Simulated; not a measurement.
Input file:

```yaml
crystal:
  lattice:
    - [3.749573, 0.0, 0.0]
    - [0.0, 3.749573, 0.0]
    - [0.0, 0.0, 3.022894]
  atoms:
    - { symbol: Ca, position: [0.0, 0.0240027331, 0.5] }
    - { symbol: F, position: [0.0, 0.5, 0.0] }
    - { symbol: F, position: [0.5, 0.0, 0.0] }
basis:
  ecutwfc: 420
kpoints:
  mp_grid: { grid: [6, 6, 8] }
hamiltonian:
  xc: pbesol
scf:
  occupations: { method: gaussian, width: 0.02 }
output:
  forces: true
  stress: true
  eigenvalues: true
```

It can be run as
```bash
dft run input.yaml --threads 1 --pin off --backend cpu --events-out ev --progress --plain --runs-dir out  # memory cap (--max-ram) not shown
```

These are results of DFT PBEsol, scalar-relativistic, plane waves, PAW, not measurements.

From the run's log, abridged (final results; tables in files aren't shown):

```
SCF 1 converged in 6 iterations: F = -3400.132449 eV  dr2 = 6.55e-8
SCF converged after 6 iterations
Free energy (F): -3400.132449 eV
Harris-Foulkes:  -3400.132449 eV  (|F-HF|=4.89e-8)
Internal energy: -3400.132449 eV  (E = F + TS)
E sigma→0 (E₀):  -3400.132449 eV
Fermi energy:    6.100860 eV
--- Per-component energies (eV) ---
  E_band       = -201.000083
  E_kinetic    = 690.595326
  E_local      = -1853.039034  (includes V_loc(G=0)·N_el)
  E_nonlocal   = 211.715737
  E_hartree    = 660.273636
  E_xc         = -294.192652
  E_vxc        = -374.586720  (∫ρ·V_xc dr)
  E_paw        = -1223.919513  (= ΣΔE_a)
  E_vpaw       = -196.239522  (= ΣTr[D̂ρ^β])
  E_aug_tail   = 0.004072  (compensation charges beyond the density's cutoff)
  E_ewald      = -1591.773701
  E_core_change = 0.203680  (= ΣΔE_core)
  E_smearing   =  0.000000  (= −TS)
--- Forces (eV/Å), atoms counted from 1 ---
  atom   1  Ca     0.00000000    -0.18609502     0.00000000
  atom   2  F      0.00000000     0.10878579     0.00000000
  atom   3  F      0.00000000     0.07722905     0.00000000
--- Stress (GPa, compression-positive) ---
       -3.797483       0.000000       0.000000
        0.000000      -3.260111       0.000000
        0.000000       0.000000      -3.884122
  P = ⅓ Tr σ = -3.6472 GPa (-36.472 kbar)
--- Band table (eV; the first three rows and the last of 80) ---
  k-point 0: bands = ["-33.7469", "-16.8861", "-16.2563", "-14.7772", "-14.7442", "-14.5127", "1.1963", "1.2118", "2.1004", "2.4731", "2.9524", "2.9641", "8.6410", "9.8906", "11.1315", "11.8611"]
  k-point 1: bands = ["-33.7297", "-16.9901", "-16.2322", "-14.7564", "-14.7316", "-14.4716", "1.1024", "1.1194", "1.7848", "2.2324", "2.9528", "2.9655", "9.0922", "10.3918", "11.4316", "11.9281"]
  k-point 2: bands = ["-33.6879", "-17.2348", "-16.1727", "-14.7056", "-14.6953", "-14.3787", "0.8688", "0.8908", "1.1229", "1.7036", "2.9668", "2.9803", "10.2303", "11.7178", "12.1006", "12.1021"]
  k-point 79: bands = ["-33.6088", "-16.5242", "-16.4457", "-15.2892", "-14.7831", "-14.7777", "0.9117", "1.1365", "1.4148", "1.4327", "2.7305", "3.5608", "9.9445", "11.3269", "11.3528", "12.6342"]
```

The calculation finished and met its thresholds.

Time and hardware: the PBEsol single point behind this (3 atoms in its input) needed 5.8 s (wall time) on one thread (processor not recorded). The program was a development build.
